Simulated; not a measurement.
Will it converge? TiO$_{2}$

TiO$_{2}$ is taken as a measured crystal structure (space group P4_2/mnm), 6 atoms in the cell. Source: COD entry 9004141; it may be a high-temperature, high-pressure or metastable form.

```
Ti O
1.0
     4.59300    0.00000    0.00000
     0.00000    4.59300    0.00000
     0.00000    0.00000    2.95900
Ti O
2 4
Direct
  0.00000 0.00000 0.00000
  0.50000 0.50000 0.50000
  0.30510 0.30510 0.00000
  0.19490 0.80510 0.50000
  0.69490 0.69490 0.00000
  0.80510 0.19490 0.50000
```

Atoms are numbered from 1 in the order listed.

Theory: development build ahead of 0.2.0, DFT, PBE, PAW, plane waves, scalar-relativistic.

* Plane-wave cutoff: 420 eV
* k-point mesh: 5×5×7 (Γ-centred)
* Occupations: Fermi–Dirac smearing, 0.03 eV
* Spin: collinear, starting moments Ti1 1.00, Ti2 1.00 μB

The starting density is a sum of atomic densities. β is the mixing step of the charge; the magnetisation has a step of its own, which the program sets unless it is named.

Gaps of semilocal functionals run low against measured ones. Only one magnetic start was run, with no search, so the state need not be the lowest.

Default run: converged in 14 iterations, non-magnetic, a gap of 1.90 eV on the k-mesh. The search for lower states is off, and runs that name a mixer don't switch to direct minimisation.

What happens with iteration limit 10?

Not converged after 10 iterations. The run is cut off after 10 iterations, too early to settle (residual 2.6e+00 eV at the start, 1.3e-04 eV at the end).

Change to linear mixing, β 0.5, no preconditioner (limit 80 iterations). Does it converge, and to what?

Not converged after 80 iterations. The run falls into a cycle of 2 steps and the residual stays around 3e+02 eV: the energy estimate swings by 81 eV, as each step overshoots and the next one undoes it.

Outcome with Broyden, β 0.3, preconditioner Resta (limit 80 iterations)?

Converged in 16 iterations: the same free energy.

What happens with Fermi–Dirac width 0.0005 eV, no switch to direct minimisation (limit 80 iterations)?

Converged in 14 iterations: free energy unchanged, zero-width estimate unchanged.

Outcome with cold smearing, width 2.0 eV (limit 80 iterations)?

Converged in 16 iterations: free energy shifted by +295 meV/atom, zero-width estimate shifted by +114 meV/atom, so these numbers say nothing of the material, forces change by up to 0.303 eV/Å, pressure 2.5 GPa against 5.2.

Rank these settings by the iterations they needed, fewest first.
A. Anderson, β 1.0, history 8, no preconditioner
B. default SCF settings
C. Broyden, β 0.3, history 8, no preconditioner

A (11), B (14), C (16).

Time and hardware: 8 timed runs behind this (inputs of 6 atoms; 2 unconverged or failed) lasted 1.2 to 14 s of wall time each (median 1.9 s), on 2 threads of AMD EPYC 9R45 (Zen 5). Launch command: `dft run input.yaml --threads 2 --pin off --max-ram 5120MiB --backend cpu --events-out ev --progress --plain --runs-dir out`. The hosts were shared with other jobs, which can slow a run.
